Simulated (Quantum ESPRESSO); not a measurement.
Runs of Quantum ESPRESSO 7.5 on SnAs. It takes space group Fm-3m (No. 225, cubic). The conventional cell has a = 5.681 Å, b = 5.681 Å, c = 5.681 Å, α = 90.00°, β = 90.00°, γ = 90.00°. Sn (site symmetry m-3m) has 6 As at 2.84 Å as nearest neighbours. As (site symmetry m-3m) is surrounded by 6 Sn at 2.84 Å. 

```tsv
task	level	potentials or basis	cutoff (eV)	form of the LDA correlation	V0 of scaled cells (Å³/atom)	B0 (GPa)
equation of state	LDA	PseudoDojo 0.4.1 SR LDA standard	1088	PW92	(c)	75
equation of state	PBE+D3(BJ)	PseudoDojo 0.4.1 SR PBE standard	1143	-	23.63	69
equation of state	PBEsol	PseudoDojo 0.4.1 SR PBEsol standard	1143	-	23.38	(b)
equation of state	rev-vdW-DF2	PseudoDojo 0.4.1 SR PBE standard	1143	-	(a)	66
```

Alike in all rows: no spin polarisation; cell as given; k mesh 8 × 8 × 8; smearing fermi-dirac 0.05 eV.

Q: Estimate the missing entries.

A: (a) 24.19; (b) 71; (c) 22.82.

Caveats: the potentials were made for another functional, which shifts forces and pressure (some runs).

Time and hardware: 4 timed runs behind this (inputs of 2 atoms) needed 4.1 to 12 min of wall time each, on one thread of Arm Neoverse V1 or Intel Xeon Platinum 8488C (Sapphire Rapids). The hosts were shared with other jobs, which can slow a run.
